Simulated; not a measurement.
TlF under changes of volume

One of the cells (22.140 Å³/atom); the others are scaled copies at fixed shape and fractional positions:

```
CELL_PARAMETERS angstrom
-1.90200 1.90200 3.06000
1.90200 -1.90200 3.06000
1.90200 1.90200 -3.06000
ATOMIC_POSITIONS crystal
Tl 0.00000 0.00000 0.00000
F 0.50000 0.50000 0.00000
```

```yaml
Program: an electronic-structure code
Functional: PBE
Potentials_or_basis: all-electron LAPW, scalar-relativistic
Cutoff: 253 eV (chosen from the basis error)
Basis_error_allowed: 0.0005 eV/atom
k_mesh: 10 × 10 × 10
Occupations: fermi-dirac, width 0.05 eV
Spin: no spin polarisation
```

```tsv
volume (Å³/atom)	energy over the lowest point (meV/atom)	pressure (GPa)	gap on the mesh (eV)
20.811	?	?	?
21.254	30.06	4.3	1.90
21.697	19.52	3.3	1.97
22.140	11.50	2.5	2.04
22.583	5.73	1.7	2.11
23.025	1.97	1.0	2.18
23.468	0.00	0.4	2.24
```

**Question.** What does the run at 20.811 Å³/atom give?

**Answer.** Energy over the lowest point 43.42 meV/atom; pressure 5.4 GPa; gap on the mesh 1.82 eV.

Worked out: A Birch-Murnaghan fit of order 3 (a polynomial in V^(-2/3)) to the other rows has its minimum at 23.80 Å³/atom, just outside them, with B0 = V·E''(V) = 29 GPa and B' = 5.0 at fixed shape and positions, which overstates the stiffness. It gives 43.42 meV/atom at 20.811 Å³/atom, against the run's 43.42, and -dE/dV = 5.4 GPa, against 5.4. A straight line through the other rows of the gap, of slope 3.46 eV per unit of ln V (its deformation potential), extrapolates to 1.83 eV, against the run's 1.82.

Energies are extrapolated to zero smearing.

Caveats: spin-orbit coupling is left out, which as a rule narrows the gap of such compounds by several tenths of an eV.

A mesh can miss the band edges.

The runs don't all hold the same shells in valence.

Time and hardware: 7 timed runs behind this (PBE single point; inputs of 2 atoms) took 25 to 26 s of wall time each (median 25 s), on one thread of Intel Xeon Platinum 8259CL (Skylake/Cascade Lake). Launch command: `dft run input.yaml --threads 1 --pin off --max-ram 3072MiB --backend cpu --events-out ev --progress --plain --runs-dir out`. The hosts were shared, so the times are rough. The program was a development build.
